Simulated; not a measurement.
TiB2 on a mismatched substrate

These are results of DFT PBE, scalar-relativistic, plane waves, PAW, not measurements. Run with 420 eV cutoff, 15×15×14 k-mesh, Gaussian smearing of 0.10 eV, no spin polarisation.

Reference structure (relaxed):

```yaml
crystal:
  lattice:
    - [3.03214, 0.00000, 0.00000]
    - [-1.51607, 2.62591, 0.00000]
    - [0.00000, 0.00000, 3.22339]
  atoms:
    - { symbol: Ti, position: [0.00000, 0.00000, 0.00000] }
    - { symbol: B, position: [0.33333, 0.66667, 0.50000] }
    - { symbol: B, position: [0.66667, 0.33333, 0.50000] }
```

The a-b plane is strained alike in both directions, as on a substrate, while c and the atoms relax within the symmetry that the strain leaves. Stress is positive in compression; energies are free energies at the smearing used, per atom. In a metal the modulus and the response of c depend on the k mesh and the smearing, and in simple metals such as Al they can be off by tens of per cent.

| strain (%) | c (Å) | σ in plane (GPa) | ΔE (meV/atom) |
| --- | --- | --- | --- |
| -6.0 | 3.3173 | 51.05 | 148.06 |
| -4.0 | 3.2847 | 31.45 | 62.90 |
| -2.0 | 3.2535 | 14.55 | 15.05 |
| +0.0 | 3.2234 | 0.03 | 0.00 |
| +2.0 | 3.1949 | -12.41 | 13.67 |
| +4.0 | 3.1687 | -23.10 | 52.54 |
| +6.0 | 3.1426 | -32.07 | 113.44 |

**Question.** Get the biaxial modulus twice, from the stresses and from the energies of the innermost pair.

**Answer.** From stress: M = −Δσ/Δε = (14.55 − (-12.41)) / 0.040 = 674 GPa. Two in-plane directions each store σε/2, so the energy density is Mε²: M = (mean ΔE)/(V ε²) = 14.36 meV / (8.555 Å³ × 0.020²) × 0.16022 GPa Å³/meV = 672 GPa. The two agree.

**Question.** How well does Mε², with M from the stresses, predict the outermost points?

**Answer.** 129.5 meV predicted against 148.1 computed at -6.0 %; 129.5 meV predicted against 113.4 computed at +6.0 %. Compression costs more than stretching, the usual sign of bonds that stiffen as they shorten.

**Question.** How does c respond, and up to what thickness can a film with 1 % or 2 % misfit stay coherent on a thick substrate?

**Answer.** c answers with ε_c = −0.45 ε. In an isotropic solid that ratio is 2ν/(1 − ν), so ν = r/(2 + r) = 0.19. A film of thickness h stores Mε²h per area, 67.4 mJ/m² per nm at 1 %. The Matthews–Blakeslee balance for pure edge misfit dislocations, h = b/(8πf(1 + ν)) × (ln(h/b) + 1), with b taken as the in-plane vector a = 3.03 Å, solved by iteration, gives 3.5 nm at f = 1 % and 1.2 nm at 2 %. This is an isotropic estimate in which the moduli cancel; the real Burgers vector, glide system, anisotropy and slow kinetics can shift it by a factor of a few, mostly upward.

Wall-clock times with 3 atoms in the input, where recorded: PBE single point, 7.2 s; PBE cell relaxation (6 runs), 32 to 62 s each. They ran on one thread (processor not recorded). Launch command: `dft run input.yaml --threads 1 --pin off --max-ram 1331MiB --backend cpu --events-out ev --progress --plain --runs-dir out`. This isn't a like-for-like benchmark. The program was a development build.
